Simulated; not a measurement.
# MoSe$_{2}$: the gap under strain

MoSe$_{2}$, P6_3/mmc, a = 3.277 Å, c = 12.738 Å. The program: PBE+D3(BJ), PAW, 420 eV, Γ-centred 9×9×2 mesh on 6 atoms, Gaussian smearing 0.02 eV; no spin polarisation. Series: biaxial strain in the a-b plane, c and atoms relaxed; x is the strain in per cent. The gap is sought over the whole zone.

```tsv
x (%)	gap y (eV)
-4.5	?
-3.0	0.824
-1.5	0.781
0.0	0.739
1.5	0.705
3.0	0.655
4.5	0.439
```

Problem. Fit y = E0 + c1 x + c2 x² to the other rows, give the deformation potential for this strain, and predict the missing gap.

Solution. Least squares on the rows shown. y = 0.7666 − 0.03384 x − 0.007119 x². The deformation potential is 100 c1 = -3.38 eV per unit strain. The two rows next to zero alone give -2.51 eV per unit strain, the better figure for small strains. With a term in x³ added, the coefficient of x becomes -0.009761, 71 % less, which shows how far this figure hangs on the form. At x = -4.5 the fit asked for gives 0.775 eV. The run gave 0.721 eV, so the fit is 0.054 eV too high, within twice the rms miss on the fitted rows (0.030 eV): the form describes this series only roughly. Note that this run shares the points of its band edges only with the row at -3.0 %; in the others an edge lies at another point of the zone, so the fit mostly follows another valley.

Spin-orbit coupling is left out; it would lift a valence top of Se p states by 0.1 to 0.15 eV. Semilocal functionals give gaps under the measured ones; changes of the gap mostly carry over better.

Timing: 14 of the runs behind this (inputs of 6 atoms) took 12 to 57 s of wall time each (median 35 s), on one thread of Intel Xeon Platinum 8259CL (Skylake/Cascade Lake), where recorded. Of these: PBE+D3(BJ) single point, 12 s; PBE+D3(BJ) cell relaxation (6 runs), 33 to 57 s each. Each time covers all that its run computed. Some hosts were shared, and the program was a development build.
